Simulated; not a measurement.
HgO (P3_121) from a database structure, relaxed with r2SCAN+rVV10. The symmetry is P3_121 (No. 152, trigonal); a = 3.567 Å, c = 8.743 Å in the conventional setting, 16.06 Å³ an atom. Hg is surrounded by 2 O at 2.04 Å; O is surrounded by 2 Hg at 2.04 Å.

The axes x, y and z are those of this cell:
```
Hg O
1.0
     3.56699    0.00000    0.00000
    -1.78350    3.08910    0.00000
     0.00000    0.00000    8.74350
Hg O
3 3
Direct
  0.24153 0.24153 0.50000
  0.00000 0.75847 0.16667
  0.75847 0.00000 0.83333
  0.53797 0.53797 0.00000
  0.00000 0.46203 0.66667
  0.46203 0.00000 0.33333
```

Unstrained: The HSE06 gap is indirect, 2.430 eV (k = (0, 0.203, -0.396) to Γ), below the direct gap of 2.617 eV at Γ–A (0.20 of the way from Γ). Meshes: HSE06 6×6×2. Strains are changes of length per length. After each strain the atoms were relaxed again with r2SCAN+rVV10 in this cell and within any symmetry left, so distortions that break it or need a larger cell weren't tested; points keep the names that they have in the unstrained zone. Spin-unpolarised throughout; all numbers are computed.

**Question.** Estimate what uniaxial -4.94 % along y, other directions held does to the gap.

**Answer.** HSE06: the gap goes from 2.430 to 2.202 eV (-0.228 eV); the edges go from (0, 0.203, -0.396) → Γ to (0.214, 0.005, 0.385) → Γ.

**Question.** Estimate what isotropic -2.45 % on every length does to the gap.

**Answer.** HSE06: the gap goes from 2.430 to 2.086 eV (-0.344 eV); the edges go from (0, 0.203, -0.396) → Γ to (0, 0.219, -0.354) → Γ.

**Question.** Estimate what uniaxial +3.14 % along z, other directions held does to the gap.

**Answer.** HSE06: the gap goes from 2.430 to 2.547 eV (+0.117 eV); the edges go from (0, 0.203, -0.396) → Γ to (0, 0.203, -0.406) → Γ.

Spin-orbit coupling is left out; in compounds of Pb, Bi, Tl or Hg it can lower a gap by up to about 1 eV, split its edges or invert the bands.

Where an edge lies off the special points, it is a point of the mesh or the k point where a search put PBE's edge or least direct gap, reused for the other functionals, whose own edges may lie a little apart.

Coordinates of k points refer to the reciprocal vectors of the primitive cell of the runs.

The meshes of the hybrids are coarse, so their gaps aren't converged to the digits shown.

Timing: 4 timed runs behind this (HSE06 single point; inputs of 6 atoms) took 85 s to 2.2 min of wall time each, on 4 threads of Arm Neoverse V1. Launch command: `dft run input.yaml --threads 4 --pin off --max-ram 4608MiB --backend cpu --events-out ev --progress --plain --runs-dir out`. The hosts were shared, so the times are rough. The program was a development build.
